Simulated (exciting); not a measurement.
# SiC (Moissanite 3C) (F-43m) in exciting: a series of runs

The runs below take SiC (Moissanite 3C) through single point, with PBE, LDA.

Everything below comes from runs of exciting sodium. Logs are shortened: lines on timing, memory, paths and dates and some standing lists are left out, and cuts for length are marked.

**What was measured.**

“Insight into the structural, elastic and electronic properties of a new orthorhombic 6O-SiC polytype”, 2020, pmc:7200658 quotes, for a bulk crystal of SiC: band gap 2.4 eV (indirect).

The runs below are set against these values where they give the same quantity.

## (1) The crystal as given

The structure is cubic, space group F-43m (No. 216). The conventional cell has a = 4.358 Å, b = 4.358 Å, c = 4.358 Å, α = 90.00°, β = 90.00°, γ = 90.00°. Around Si (site symmetry -43m) lie 4 C at 1.89 Å. Around C (site symmetry -43m) lie 4 Si at 1.89 Å.

## (2) Single point, PBE

input.xml

```xml
<input>
  <title>SiC</title>
  <structure speciespath="./" tshift="false">
    <crystal scale="1">
      <basevect>0.000000000000 4.117713225560 4.117713225560</basevect>
      <basevect>4.117713225560 0.000000000000 4.117713225560</basevect>
      <basevect>4.117713225560 4.117713225560 0.000000000000</basevect>
    </crystal>
    <species speciesfile="Si.xml" rmt="1.96">
      <atom coord="0.000000000000 0.000000000000 0.000000000000"/>
    </species>
    <species speciesfile="C.xml" rmt="1.42">
      <atom coord="0.750000000000 0.750000000000 0.750000000000"/>
    </species>
  </structure>
  <groundstate do="fromscratch" ngridk="10 10 10" rgkmax="7.5" gmaxvr="14" lmaxapw="10" lmaxmat="10" lmaxvr="8" xctype="GGA_PBE" stype="Gaussian" swidth="0.00040424" nempty="10" ValenceRelativity="iora*" epsengy="1e-05" epspot="1e-05" maxscl="60" tforce="true" outputlevel="normal"/>
</input>
```

Potentials or basis: all-electron LAPW+lo, shipped species files, valence relativity iora*.

Run with:

```bash
$ OMP_NUM_THREADS=1 exciting_smp
```

INFO.OUT:

```text
================================================================================
EXCITING SODIUM started
[... 10 lines left out ...]

 Lattice vectors (cartesian) :
      0.0000000000      4.1177132256      4.1177132256
      4.1177132256      0.0000000000      4.1177132256
      4.1177132256      4.1177132256      0.0000000000

 Reciprocal lattice vectors (cartesian) :
     -0.7629459560      0.7629459560      0.7629459560
      0.7629459560     -0.7629459560      0.7629459560
      0.7629459560      0.7629459560     -0.7629459560

 Unit cell volume                           :     139.6362855010
 Brillouin zone volume                      :       1.7764022622

 Species :    1 (Si)
     parameters loaded from                 :    Si.xml
     name                                   :    silicon
     nuclear charge                         :     -14.00000000
     electronic charge                      :      14.00000000
     atomic mass                            :   51196.73454000
     muffin-tin radius                      :       1.96000000
     # of radial points in muffin-tin       :     300

     atomic positions (lattice) :
       1 :   0.00000000  0.00000000  0.00000000

 Species :    2 (C)
     parameters loaded from                 :    C.xml
     name                                   :    carbon
     nuclear charge                         :      -6.00000000
     electronic charge                      :       6.00000000
     atomic mass                            :   21894.16673000
     muffin-tin radius                      :       1.42000000
     # of radial points in muffin-tin       :     250

     atomic positions (lattice) :
       1 :   0.75000000  0.75000000  0.75000000

 Total number of atoms per unit cell        :       2

 Spin treatment                             :    spin-unpolarised

 Number of Bravais lattice symmetries       :      48
 Number of crystal symmetries               :      24

 k-point grid                               :      10   10   10
 Total number of k-points                   :      73
 k-point set is reduced with crystal symmetries

 R^MT_min * |G+k|_max (rgkmax)              :       7.50000000
 Species with R^MT_min                      :       2 (C)
 Maximum |G+k| for APW functions            :       5.28169014
 Maximum |G| for potential and density      :      14.00000000

 G-vector grid sizes                        :      27    27    27
 Total number of G-vectors                  :    6423

 Maximum angular momentum used for
     APW functions                          :      10
     computing H and O matrix elements      :      10
     potential and density                  :       8
     inner part of muffin-tin               :       2

 Total nuclear charge                       :     -20.00000000
 Total electronic charge                    :      20.00000000
 Total core charge                          :      12.00000000
 Total valence charge                       :       8.00000000

 Number of empty states                     :      10
 Total number of valence states             :      15

 Maximum Hamiltonian size                   :     368
 Maximum number of plane-waves              :     360
 Total number of local-orbitals             :       8

 Exchange-correlation type                  :      20
     Perdew-Burke-Ernzerhof, Phys. Rev. Lett. 77, 3865 (1996)
     Generalised gradient approximation (GGA)

 Smearing scheme                            :    Gaussian
 Smearing width                             :       0.00040424

 Using multisecant Broyden potential mixing
[... 16 lines left out ...]
+ SCF iteration number :    1                                                  +
++++++++++++++++++++++++++++++++++++++++++++++++++++++++++++++++++++++++++++++++
 Total energy                               :      -329.07343951
 _______________________________________________________________
 Fermi energy                               :         0.28827821
 Kinetic energy                             :       328.45345150
 Coulomb energy                             :      -631.00402331
 Exchange energy                            :       -25.76103951
 Correlation energy                         :        -0.76182819

 DOS at Fermi energy (states/Ha/cell)       :         0.00000000

 Electron charges :
     core                                   :        12.00000000
     core leakage                           :         0.00483069
     valence                                :         8.00000000
     interstitial                           :         3.66516557
     charge in muffin-tin spheres :
                  atom     1    Si          :        11.55805004
                  atom     2     C          :         4.77678439
     total charge in muffin-tins            :        16.33483443
     total charge                           :        20.00000000

 Estimated fundamental gap                  :         0.13585723
        valence-band maximum at    1      0.0000  0.0000  0.0000
     conduction-band minimum at   41      0.5000  0.5000  0.0000

++++++++++++++++++++++++++++++++++++++++++++++++++++++++++++++++++++++++++++++++
+ SCF iteration number :    2                                                  +
++++++++++++++++++++++++++++++++++++++++++++++++++++++++++++++++++++++++++++++++
 Total energy                               :      -328.71088390
 _______________________________________________________________
 Fermi energy                               :         0.31160107
 Kinetic energy                             :       328.63845802
 Coulomb energy                             :      -630.91308604
 Exchange energy                            :       -25.66789278
 Correlation energy                         :        -0.76836310

 DOS at Fermi energy (states/Ha/cell)       :         0.00000000

 Electron charges :
     core                                   :        12.00000000
     core leakage                           :         0.00471369
     valence                                :         8.00000000
     interstitial                           :         3.79431550
     charge in muffin-tin spheres :
                  atom     1    Si          :        11.71964849
                  atom     2     C          :         4.48603601
     total charge in muffin-tins            :        16.20568450
     total charge                           :        20.00000000
[... 373 lines left out ...]
++++++++++++++++++++++++++++++++++++++++++++++++++++++++++++++++++++++++++++++++
+ SCF iteration number :   14                                                  +
++++++++++++++++++++++++++++++++++++++++++++++++++++++++++++++++++++++++++++++++
 Total energy                               :      -328.15449501
 _______________________________________________________________
 Fermi energy                               :         0.32748570
 Kinetic energy                             :       328.84083620
 Coulomb energy                             :      -630.62809139
 Exchange energy                            :       -25.59347349
 Correlation energy                         :        -0.77376634

 DOS at Fermi energy (states/Ha/cell)       :         0.00000000

 Electron charges :
     core                                   :        12.00000000
     core leakage                           :         0.00471297
     valence                                :         8.00000000
     interstitial                           :         3.89952178
     charge in muffin-tin spheres :
                  atom     1    Si          :        11.81707210
                  atom     2     C          :         4.28340613
     total charge in muffin-tins            :        16.10047822
     total charge                           :        20.00000000

 Estimated fundamental gap                  :         0.04991515
        valence-band maximum at    1      0.0000  0.0000  0.0000
     conduction-band minimum at   41      0.5000  0.5000  0.0000

 RMS change in effective potential (target) :  0.121916E-06  ( 0.100000E-04)
 Absolute change in total energy   (target) :  0.294176E-06  ( 0.100000E-04)
 Charge distance                   (target) :  0.144134E-08  ( 0.100000E-04)
 Abs. change in max-nonIBS-force   (target) :   0.00000      ( 0.500000E-04)

++++++++++++++++++++++++++++++++++++++++++++++++++++++++++++++++++++++++++++++++
| Convergency criteria checked for the last 2 iterations                       +
| Convergence targets achieved. Performing final SCF iteration                 +
++++++++++++++++++++++++++++++++++++++++++++++++++++++++++++++++++++++++++++++++
 Total energy                               :      -328.15449504
 _______________________________________________________________
 Fermi energy                               :         0.32748570
 Kinetic energy                             :       328.84083618
 Coulomb energy                             :      -630.62809139
 Exchange energy                            :       -25.59347349
 Correlation energy                         :        -0.77376634

 DOS at Fermi energy (states/Ha/cell)       :         0.00000000

 Electron charges :
     core                                   :        12.00000000
     core leakage                           :         0.00471297
     valence                                :         8.00000000
     interstitial                           :         3.89952178
     charge in muffin-tin spheres :
                  atom     1    Si          :        11.81707211
                  atom     2     C          :         4.28340611
     total charge in muffin-tins            :        16.10047822
     total charge                           :        20.00000000

 Estimated fundamental gap                  :         0.04991515
        valence-band maximum at    1      0.0000  0.0000  0.0000
     conduction-band minimum at   41      0.5000  0.5000  0.0000

++++++++++++++++++++++++++++++++++++++++++++++++++++++++++++++++++++++++++++++++
+ Self-consistent loop stopped                                                 +
++++++++++++++++++++++++++++++++++++++++++++++++++++++++++++++++++++++++++++++++
 STATE.OUT is written

--------------------------------------------------------------------------------
- Writing atomic positions and forces                                          -
--------------------------------------------------------------------------------

 Atomic positions (lattice) :
 atom     1  Si  :     0.00000000    0.00000000    0.00000000
 atom     2   C  :     0.75000000    0.75000000    0.75000000

 Total atomic forces including IBS (cartesian) :
 atom     1  Si  :     0.00000000    0.00000000    0.00000000
 atom     2   C  :    -0.00000000    0.00000000   -0.00000000

 Atomic force components including IBS (cartesian) :
 atom     1  Si  :    -0.00000000   -0.00000000   -0.00000000   HF force
                 :     0.00000000   -0.00000000    0.00000000   core correction
                 :    -0.00000000    0.00000000    0.00000000   IBS correction
 atom     2   C  :     0.00000000    0.00000000    0.00000000   HF force
                 :    -0.00000000    0.00000000   -0.00000000   core correction
                 :     0.00000000   -0.00000000   -0.00000000   IBS correction

********************************************************************************
* Groundstate module stopped                                                   *
********************************************************************************

================================================================================
| EXCITING SODIUM stopped                                                      =
================================================================================
```

Run time: 3 min. Hardware: 1 thread of Arm Neoverse V1, shared host; peak memory 0.12 GiB.

What came out:

```
Free energy                                       : -8929.5387 eV
Band gap on the k mesh                            : 1.36 eV, indirect (least direct gap 4.55 eV)
All electrons inside the program's atomic spheres : Si 11.82; C 4.28 (radii Si 1.96, C 1.42 bohr)
```

## (3) Single point, LDA

input.xml: that of step 2 with these lines changed.

```diff
@@ -15,3 +15,3 @@
   </structure>
-  <groundstate do="fromscratch" ngridk="10 10 10" rgkmax="7.5" gmaxvr="14" lmaxapw="10" lmaxmat="10" lmaxvr="8" xctype="GGA_PBE" stype="Gaussian" swidth="0.00040424" nempty="10" ValenceRelativity="iora*" epsengy="1e-05" epspot="1e-05" maxscl="60" tforce="true" outputlevel="normal"/>
+  <groundstate do="fromscratch" ngridk="7 7 7" rgkmax="6.5" gmaxvr="14" lmaxapw="10" lmaxmat="10" lmaxvr="8" xctype="LDA_PW" stype="Gaussian" swidth="0.00036749" nempty="10" ValenceRelativity="iora*" epsengy="1e-05" epspot="1e-05" maxscl="60" tforce="true" outputlevel="low"/>
 </input>
```

Potentials or basis: all-electron LAPW+lo, shipped species files, valence relativity iora*.

Run with:

```bash
$ OMP_NUM_THREADS=1 exciting_smp
```

Wall time 32 s (1 thread of AMD EPYC 7R43 (Zen 3), shared host); peak memory 0.12 GiB.

Results (log left out):

| Property | Result |
| --- | --- |
| Free energy | -8894.6786 eV |
| Band gap on the k mesh | 1.55 eV, indirect (least direct gap 4.64 eV) |

Levels at points of the mesh, in eV from the valence-band top:
| k point | band 1 | band 2 | band 3 | band 4 | band 5 | band 6 | band 7 | band 8 |
| --- | --- | --- | --- | --- | --- | --- | --- | --- |
| (0.00, 0.00, 0.00) | -15.32 | 0.00 | 0.00 | 0.00 | 6.27 | 7.19 | 7.19 | 7.19 |

Caveat: an odd mesh through Γ misses points on the zone boundary, where band edges often lie.

## (4) The reference run

An earlier run on the cell as given: functional PBE; potentials or basis all-electron LAPW+lo, shipped species files, valence relativity iora*; rgkmax 7.5; k mesh 10 × 10 × 10; occupations fermi-dirac, width 0.05 eV; no spin polarisation.

- Band gap on the k mesh: 1.36 eV, indirect (least direct gap 4.55 eV)
- All electrons inside the program's atomic spheres: Si 11.82; C 4.28 (radii Si 1.96, C 1.42 bohr)

## (5) The runs side by side

| level | k mesh | smearing | outputlevel | rgkmax | gap on the mesh (eV) |
| --- | --- | --- | --- | --- | --- |
| PBE | 10 × 10 × 10 | gaussian 0.011 eV | normal | 7.5 | 1.36 |
| LDA | 7 × 7 × 7, shifted | gaussian 0.01 eV | low | 6.5 | 1.55 |
| PBE | 10 × 10 × 10 | fermi-dirac 0.05 eV | - | 7.5 | 1.36 |

Alike in all rows: task single point; potentials or basis all-electron LAPW+lo, shipped species files, valence relativity iora*; no spin polarisation; cell as given.

On the cell as given the gap runs from 1.36 eV (PBE) to 1.55 eV (LDA); the meshes differ, which moves gaps too.

Caveats: an odd mesh through Γ misses points on the zone boundary, where band edges often lie (some runs).

Compare energies only between runs with the same functional and basis.

## (6) Against experiment

Step 2. A measured gap of SiC is 2.4 eV (indirect; quoted in “Insight into the structural, elastic and electronic properties of a new orthorhombic 6O-SiC polytype”, 2020, pmc:7200658); the calculated 1.36 eV misses it by -1.04 eV. The value is that of PBE on a finite k mesh, which can miss the band edges, without temperature or zero-point motion. Semilocal functionals fall short of measured gaps as a rule.

Step 3. The gap isn't set beside the deposited one, since this odd mesh misses points on the zone boundary.
